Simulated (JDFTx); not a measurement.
## BeNi under changes of volume

One of the cells (8.657 Å³/atom); the others are scaled copies at fixed shape and fractional positions:

```
Ni Be
1.0
     2.58700    0.00000    0.00000
     0.00000    2.58700    0.00000
     0.00000    0.00000    2.58700
Ni Be
1 1
Cartesian
  1.2935 1.2935 1.2935
  0.0000 0.0000 0.0000
```

The cell comes from a database or a generator and needn't be the stable form of this composition.

| Quantity | Value |
| --- | --- |
| Program | JDFTx 1.7.0 (patched build) |
| Functional | PBEsol |
| Potentials or basis | PseudoDojo-SR-PBEsol-0.4.1-standard with smoothed tails |
| Cutoff | 1333 eV |
| Density cutoff | 10667 eV |
| k mesh | 10 × 10 × 10 |
| Occupations | fermi-dirac, width 0.05 eV |
| Spin | collinear spin, ferromagnetic start |
| Starting moments | [1.0, 0.0] μB |

| volume (Å³/atom) | energy over the lowest point (meV/atom) | pressure (GPa) |
| --- | --- | --- |
| 8.137 | 20.01 | 13.4 |
| 8.311 | 8.31 | 8.3 |
| 8.484 | 1.81 | 3.7 |
| 8.657 | 0.00 | -0.4 |
| 8.830 | 2.42 | -4.1 |
| 9.003 | ? | ? |
| 9.176 | 18.32 | -10.5 |

Q: What does the run at 9.003 Å³/atom give?

A: Energy over the lowest point 8.65 meV/atom; pressure -7.4 GPa.

Worked out: A Birch-Murnaghan fit of order 3 (a polynomial in V^(-2/3)) to the other rows has its minimum at 8.64 Å³/atom with B0 = V·E''(V) = 197 GPa and B' = 4.0. It gives 8.64 meV/atom at 9.003 Å³/atom, against the run's 8.65, and -dE/dV = -7.4 GPa, against -7.4.

Energies are extrapolated to zero smearing.

Timing: 7 timed runs behind this (PBEsol equation of state; inputs of 2 atoms) took 89 s to 1.7 min of wall time each (median 96 s), on one thread of Intel Xeon Platinum 8488C (Sapphire Rapids). Launch command: `jdftx -c 1 -i BeNi.in -o BeNi.out`. The hosts were shared with other jobs, which can slow a run.
